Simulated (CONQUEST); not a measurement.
# SiC (Moissanite 3C) (P1) in CONQUEST: convergence with smearing width

Aim: find how far smearing width must go before the results for SiC (Moissanite 3C) settle, at PBE. This setting moves, with any that are tied to it; all else stays.

All numbers are computed with CONQUEST 1.3; they aren't measurements. Logs are shortened: lines on timing, memory, paths and dates and some standing lists are left out, and cuts for length are marked.

### 1 The cell of the first run

The typed cell holds 4 atoms: a = 3.082 Å, b = 3.082 Å, c = 4.358 Å, α = 90.00°, β = 90.00°, γ = 90.00°.

The cell isn't the ideal one: atoms moved at random.

### 2 With smearing width 0.4 eV

Input file Conquest_input:

```
IO.Title SiC
IO.Coordinates coords.dat
IO.FractionalAtomicCoords T
IO.Iprint 2
IO.Iprint_init 1
General.NumberOfSpecies 2
General.PseudopotentialType hamann
AtomMove.TypeOfRun static
AtomMove.FullStress T
Grid.GridCutoff 120
DM.SolutionMethod diagon
Diag.MPMesh T
Diag.GammaCentred T
Diag.MPMeshX 9
Diag.MPMeshY 9
Diag.MPMeshZ 6
Diag.kT 0.01469973
minE.SCTolerance 1e-6
Diag.SmearingType 1
Diag.MPOrder 1
SC.MaxIters 100
IO.AtomChargeOutput T
%block ChemicalSpeciesLabel
1 28.090 Si
2 12.010 C
%endblock
```

Input file coords.dat:

```
    5.8233258888     0.0000000000     0.0000000000
    0.0000000000     5.8233258888     0.0000000000
    0.0000000000     0.0000000000     8.2354264511
4
  0.4616550000   0.5126260000   0.4975360000 1 T T T
  0.9616550000   0.0126260000   0.9975360000 1 T T T
  0.0016905000   0.4974805000   0.2872075000 2 T T T
  0.5016905000   0.9974805000   0.7872075000 2 T T T
```

Potentials or basis: PseudoDojo NC PBE, SZP, grid cutoff 120 Ha.

Command:

```sh
OMP_NUM_THREADS=1 Conquest
```

What it wrote:

```text
Simulation cell dimensions:     5.8233 a0 x     5.8233 a0 x     8.2354 a0

      Atomic coordinates (a0)
         Atom         X         Y         Z  Species
            1    2.6884    2.9852    4.0974        1
            2    5.6000    0.0735    8.2151        1
            3    0.0098    2.8970    2.3653        2
            4    2.9215    5.8087    6.4830        2

         Monkhorst-Pack mesh:   9 x   9 x   6 gamma-centred
        This calculation includes non-local pseudopotentials,
         with a maximum core radius of      7.12043063

    Job title: SiC
    Job to be run: static calculation

    Ground state search:
      Support functions represented with PAO basis
      1:1 PAO to SF mapping
      Non-spin-polarised electrons
      Solving for the K matrix using diagonalisation
      Using order  1 Methfessel-Paxton smearing

    Integration grid size:     32 x   32 x   48

    Integration grid spacing:  0.182 a0 x 0.182 a0 x 0.172 a0

    Number of species:  2
    --------------------------------------------------------
    |   #  mass (au)  Charge (e)  SF Rad (a0)  NSF  Label  |
    --------------------------------------------------------
    |   1     28.090       4.000        7.461    9  Si     |
    |   2     12.010       4.000        6.551    9  C      |
    --------------------------------------------------------
          SCF tolerance:                 0.00000100
          SCF iterations:               100

    The functional used will be GGA PBE96

           radial cut-off to be used is taken to be max PAO cut-off radius for this species:    7.120431

           greatest ang. mom. for making density from PAOs:  2

           radial cut-off to be used is taken to be max PAO cut-off radius for this species:    6.247137

           greatest ang. mom. for making density from PAOs:  2
    Minimum blocs/proc is      768. Maximum blocs/proc is      768
    set_atom_dens: In set_atomic_density, electrons :      16.000000000000
 matrix_size & matrix_size_padH =           36          36

    Screened ion int: energy:     -12.606153780386 Ha

    new_SC_potl: Starting.  Tolerance:  0.10000E-05

    PulayMixSC: Starting Pulay mixing, A_up =  0.500 A_dn =  0.500
    PulayMixSC: Spin non-polarised calculation.
          Proc:     0 findFermi_fixspin: Warning! Diag.NElecLess >= total number of electrons for spin channel  1 setting it equal to number of electrons, but this is slow and you may want to change it to something smaller.
          Harris-Foulkes Energy            :       -20.529242029272304 Ha
          GroundState Energy (kT --> 0)    :       -20.529130687594709 Ha
          Free Energy (E-TS)               :       -20.529075016755915 Ha
          DFT Total Energy                 :       -20.268262742715073 Ha
          Total number of electrons        :        16.000000000000085
    PulayMixSC: Pulay iteration     1 residual:              0.15045E-01
          Proc:     0 findFermi_fixspin: Warning! Diag.NElecLess >= total number of electrons for spin channel  1 setting it equal to number of electrons, but this is slow and you may want to change it to something smaller.
          Harris-Foulkes Energy            :       -20.416889935248832 Ha
          GroundState Energy (kT --> 0)    :       -20.416818781243688 Ha
          Free Energy (E-TS)               :       -20.416783204241113 Ha
          DFT Total Energy                 :       -20.410877997073399 Ha
          Total number of electrons        :        16.000000558216236
    PulayMixSC: Pulay iteration     2 residual:              0.42308E-02
          Proc:     0 findFermi_fixspin: Warning! Diag.NElecLess >= total number of electrons for spin channel  1 setting it equal to number of electrons, but this is slow and you may want to change it to something smaller.
          Harris-Foulkes Energy            :       -20.414257636664647 Ha
          GroundState Energy (kT --> 0)    :       -20.414184601663479 Ha
          Free Energy (E-TS)               :       -20.414148084162896 Ha
          DFT Total Energy                 :       -20.414253244094382 Ha
          Total number of electrons        :        16.000000572201508
    PulayMixSC: Pulay iteration     3 residual:              0.17520E-02
          Proc:     0 findFermi_fixspin: Warning! Diag.NElecLess >= total number of electrons for spin channel  1 setting it equal to number of electrons, but this is slow and you may want to change it to something smaller.
          Harris-Foulkes Energy            :       -20.414264004475903 Ha
          GroundState Energy (kT --> 0)    :       -20.414190580114845 Ha
          Free Energy (E-TS)               :       -20.414153867934314 Ha
          DFT Total Energy                 :       -20.414261485876040 Ha
          Total number of electrons        :        16.000001343806094
    PulayMixSC: Pulay iteration     4 residual:              0.58141E-04
          Proc:     0 findFermi_fixspin: Warning! Diag.NElecLess >= total number of electrons for spin channel  1 setting it equal to number of electrons, but this is slow and you may want to change it to something smaller.
          Harris-Foulkes Energy            :       -20.414262644935548 Ha
          GroundState Energy (kT --> 0)    :       -20.414189120645887 Ha
          Free Energy (E-TS)               :       -20.414152358501060 Ha
          DFT Total Energy                 :       -20.414262592693099 Ha
          Total number of electrons        :        16.000001100980018
    PulayMixSC: Pulay iteration     5 residual:              0.15353E-04
          Proc:     0 findFermi_fixspin: Warning! Diag.NElecLess >= total number of electrons for spin channel  1 setting it equal to number of electrons, but this is slow and you may want to change it to something smaller.
          Harris-Foulkes Energy            :       -20.414263188798138 Ha
          GroundState Energy (kT --> 0)    :       -20.414189693301847 Ha
          Free Energy (E-TS)               :       -20.414152945553703 Ha
          DFT Total Energy                 :       -20.414263186806764 Ha
          Total number of electrons        :        16.000001073660076
    PulayMixSC: Pulay iteration     6 residual:              0.30024E-05
          Proc:     0 findFermi_fixspin: Warning! Diag.NElecLess >= total number of electrons for spin channel  1 setting it equal to number of electrons, but this is slow and you may want to change it to something smaller.
          Harris-Foulkes Energy            :       -20.414263047474716 Ha
          GroundState Energy (kT --> 0)    :       -20.414189552614978 Ha
          Free Energy (E-TS)               :       -20.414152805185108 Ha
          DFT Total Energy                 :       -20.414263047449573 Ha
          Total number of electrons        :        16.000003160641803
    PulayMixSC: Pulay iteration     7 residual:              0.15430E-06
    PulayMixSC: Reached SCF tolerance of  0.15430E-06 after      7 iterations
      | Number of electrons      =        16.000003
      |* band energy as 2Tr[K.H] =        -7.736281238986666 Ha
      |  screened ion-ion energy =       -12.606153780386000 Ha
      |  Ha correction           =        -0.668749654575367 Ha
      |  XC correction           =         0.596922441633333 Ha
      | GS Energy with kT -> 0   =       -20.414189552614978 Ha
      | Free Energy as E-TS      =       -20.414152805185108 Ha
      |* Harris-Foulkes energy   =       -20.414263047474716 Ha
      |* DFT total energy        =       -20.414263047449573 Ha
      |  estimated accuracy      =        -0.000000000025143 Ha

    force: Forces on atoms (Ha/a0)
    force:  Atom   X              Y              Z
    force:     1   0.0922884402  -0.0075394948   0.0852492298
    force:     2   0.0922884402  -0.0075394948   0.0852492298
    force:     3  -0.0923628332   0.0075910903  -0.0852991974
    force:     4  -0.0923628332   0.0075910903  -0.0852991974

    force: Maximum force :        0.09236283(Ha/a0) on atom         3 in x direction
    force: Force Residual:        0.12590850 Ha/a0
    force: Total stress:        -42.02340115    -1.64101719   -20.52984609 GPa
                            -1.64101710    -0.30456133    -2.26272567
                           -20.52984651    -2.26272588   -15.92124219
    force: Average pressure:     19.41640156 GPa

    force: Finished force
    get_E_and_F: Change in energy during last step of electronic optimisation:  0.14132E-06

    BIBLIOGRAPHY: Please consider citing the following references in the conquest.bib file

    CONQUEST:         Bowler2002pt, Miyazaki2004, Nakata2020
    Basis:            Bowler2019
    DM:               Bowler:2006xr
    Pseudopotentials: Hamann2013, Bowler2019
    XC functional:    Perdew1996
```

Wall time 30 s (1 thread of AMD EPYC 9R45 (Zen 5), shared host); peak memory 0.39 GiB.

What came out:

- Free energy: -555.4974 eV
- Pressure: 19.4 GPa
- Largest force: 6.477 eV/Å
- Band gap on the k mesh: 0.58 eV
- Mulliken charges: Si +0.71; C -0.71 e

### 3 With smearing width 0.3 eV

Conquest_input: that of step 2 with these lines changed.

```diff
@@ -16,3 +16,3 @@
 Diag.MPMeshZ 6
-Diag.kT 0.01469973
+Diag.kT 0.01102480
 minE.SCTolerance 1e-6
```

coords.dat is that of step 2.

Potentials or basis: PseudoDojo NC PBE, SZP, grid cutoff 120 Ha.

Command:

```sh
OMP_NUM_THREADS=1 Conquest
```

Run time: 30 s. Hardware: 1 thread of AMD EPYC 9R45 (Zen 5), shared host; peak memory 0.39 GiB.

It converged, with:

```
Free energy            : -555.4979 eV
Pressure               : 19.4 GPa
Largest force          : 6.476 eV/Å
Band gap on the k mesh : 0.58 eV
Mulliken charges       : Si +0.71; C -0.71 e
```

### 4 With smearing width 0.2 eV

Conquest_input: that of step 3 with these lines changed.

```diff
@@ -16,3 +16,3 @@
 Diag.MPMeshZ 6
-Diag.kT 0.01102480
+Diag.kT 0.00734986
 minE.SCTolerance 1e-6
```

coords.dat is that of step 3.

Command:

```sh
OMP_NUM_THREADS=1 Conquest
```

It took 29 s on 1 thread of AMD EPYC 9R45 (Zen 5), shared host; peak memory 0.39 GiB.

The run converged. Its results:

```yaml
Free_energy: -555.4981 eV
Pressure: 19.4 GPa
Largest_force: 6.475 eV/Å
Band_gap_on_the_k_mesh: 0.58 eV
Mulliken_charges: Si +0.71; C -0.71 e
```

### 5 With smearing width 0.1 eV

Conquest_input: that of step 4 with these lines changed.

```diff
@@ -16,3 +16,3 @@
 Diag.MPMeshZ 6
-Diag.kT 0.00734986
+Diag.kT 0.00367493
 minE.SCTolerance 1e-6
```

coords.dat is that of step 4.

Command:

```sh
OMP_NUM_THREADS=1 Conquest
```

Wall time 30 s (1 thread of AMD EPYC 9R45 (Zen 5), shared host); peak memory 0.39 GiB.

Results (log left out):

| Property | Result |
| --- | --- |
| Free energy | -555.4982 eV |
| Pressure | 19.4 GPa |
| Largest force | 6.475 eV/Å |
| Band gap on the k mesh | 0.58 eV |
| Mulliken charges | Si +0.71; C -0.71 e |

### 6 With smearing width 0.05 eV

Conquest_input: that of step 5 with these lines changed.

```diff
@@ -16,3 +16,3 @@
 Diag.MPMeshZ 6
-Diag.kT 0.00367493
+Diag.kT 0.00183747
 minE.SCTolerance 1e-6
```

coords.dat is that of step 5.

Potentials or basis: PseudoDojo NC PBE, SZP, grid cutoff 120 Ha.

Command:

```sh
OMP_NUM_THREADS=1 Conquest
```

It took 30 s on 1 thread of AMD EPYC 9R45 (Zen 5), shared host; peak memory 0.39 GiB.

It converged, with:

| Item | Value |
| --- | --- |
| Free energy | -555.4982 eV |
| Pressure | 19.4 GPa |
| Largest force | 6.475 eV/Å |
| Band gap on the k mesh | 0.58 eV |
| Mulliken charges | Si +0.71; C -0.71 e |

### 7 With smearing width 0.025 eV

Conquest_input: that of step 6 with these lines changed.

```diff
@@ -16,3 +16,3 @@
 Diag.MPMeshZ 6
-Diag.kT 0.00183747
+Diag.kT 0.00091873
 minE.SCTolerance 1e-6
```

coords.dat is that of step 6.

Command:

```sh
OMP_NUM_THREADS=1 Conquest
```

Run time: 30 s. Hardware: 1 thread of AMD EPYC 9R45 (Zen 5), shared host; peak memory 0.39 GiB.

The run converged. Its results:

```
Free energy            : -555.4982 eV
Pressure               : 19.4 GPa
Largest force          : 6.475 eV/Å
Band gap on the k mesh : 0.58 eV
Mulliken charges       : Si +0.71; C -0.71 e
```

### 8 With smearing width 0.01 eV

Conquest_input: that of step 7 with these lines changed.

```diff
@@ -16,3 +16,3 @@
 Diag.MPMeshZ 6
-Diag.kT 0.00091873
+Diag.kT 0.00036749
 minE.SCTolerance 1e-6
```

coords.dat is that of step 7.

Command:

```sh
OMP_NUM_THREADS=1 Conquest
```

Wall time 32 s (1 thread of AMD EPYC 9R45 (Zen 5), shared host); peak memory 0.39 GiB.

It converged, with:

```yaml
Free_energy: -555.4982 eV
Pressure: 19.4 GPa
Largest_force: 6.475 eV/Å
Band_gap_on_the_k_mesh: 0.58 eV
Mulliken_charges: Si +0.71; C -0.71 e
```

### 9 With smearing width 0.005 eV

Conquest_input: that of step 8 with these lines changed.

```diff
@@ -16,3 +16,3 @@
 Diag.MPMeshZ 6
-Diag.kT 0.00036749
+Diag.kT 0.00018375
 minE.SCTolerance 1e-6
```

coords.dat is that of step 8.

Potentials or basis: PseudoDojo NC PBE, SZP, grid cutoff 120 Ha.

Command:

```sh
OMP_NUM_THREADS=1 Conquest
```

Run time: 35 s. Hardware: 1 thread of AMD EPYC 9R45 (Zen 5), shared host; peak memory 0.39 GiB.

Results (log left out):

| Item | Value |
| --- | --- |
| Free energy | -555.4982 eV |
| Pressure | 19.4 GPa |
| Largest force | 6.475 eV/Å |
| Band gap on the k mesh | 0.58 eV |
| Mulliken charges | Si +0.71; C -0.71 e |

### 10 The series at a glance

```csv
smearing width,energy less the tightest run (meV/atom),SCF cycles,CPU time (s),peak memory (GiB)
0.4 eV,0.21,7,30,0.39
0.3 eV,0.08,7,30,0.39
0.2 eV,0.02,7,29,0.39
0.1 eV,0.01,7,30,0.39
0.05 eV,0.00,7,30,0.39
0.025 eV,0.01,7,30,0.39
0.01 eV,0.00,7,32,0.39
0.005 eV,0.00,7,35,0.39
```

Against the tightest run, the energy stays within 1 meV/atom from 0.4 eV on. The tightest run that finished is the yardstick and may itself not be fully converged.

Caveats: the atomic basis is small; an odd mesh through Γ misses points on the zone boundary, where band edges often lie; the basis of atomic orbitals isn't converged, which shifts pressures, moduli and gaps.
